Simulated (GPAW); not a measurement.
Zr:

```xyz
2
Lattice="3.2320 0.0000 0.0000 -1.6160 2.7990 0.0000 0.0000 0.0000 5.1470" Properties=species:S:1:pos:R:3 pbc="T T T"
Zr    1.6160    0.9330    3.8603
Zr    0.0000    1.8660    1.2868
```

```yaml
Program: GPAW 26.7.0
Task: relaxation of cell and atoms
Functional: PBEsol
Dispersion: D3(BJ)
Potentials_or_basis: PAW data sets generated in the run's folder for this functional
Cutoff: 600 eV
Basis: pw
k_mesh: 8 × 8 × 5
Occupations: fermi-dirac, width 0.05 eV
Spin: no spin polarisation
```

At the start: pressure -7.5 GPa; volume 23.28 Å³/atom.

How do energy, volume and symmetry change on relaxing?

Over 7 steps the energy falls by 44.8 meV/atom and the volume is 21.46 Å³/atom (-7.8 %); space group P6_3/mmc (No. 194, to 0.05 Å).

The path:
```
step  energy change (eV)  largest force (eV/Å)  pressure (GPa)  volume (Å³)
   1              0.0000                0.0000           -7.47        46.56
   2             -0.0430                0.0000           -5.52        45.49
   3             -0.0869                0.0000            0.31        42.81
   4             -0.0875                0.0000            0.05        42.91
   5             -0.0886                0.0000           -0.29        43.03
   6             -0.0894                0.0000           -0.31        43.01
   7             -0.0897                0.0000           -0.12        42.92
```

Final structure:
```
CELL_PARAMETERS angstrom
3.12375 0.00000 0.00000
-1.56188 2.70525 0.00000
0.00000 0.00000 5.07884
ATOMIC_POSITIONS crystal
Zr 0.66667 0.33333 0.75000
Zr 0.33333 0.66667 0.25000
```

Caveat: the real-space grid changes only in steps as the cell moves; pairwise dispersion overbinds metals, which lowers pressure and volume.

Run time: the PBEsol+D3(BJ) cell relaxation behind this (2 atoms in its input) took 2 min of wall time on one thread of Arm Neoverse V2. The host was shared with other jobs.
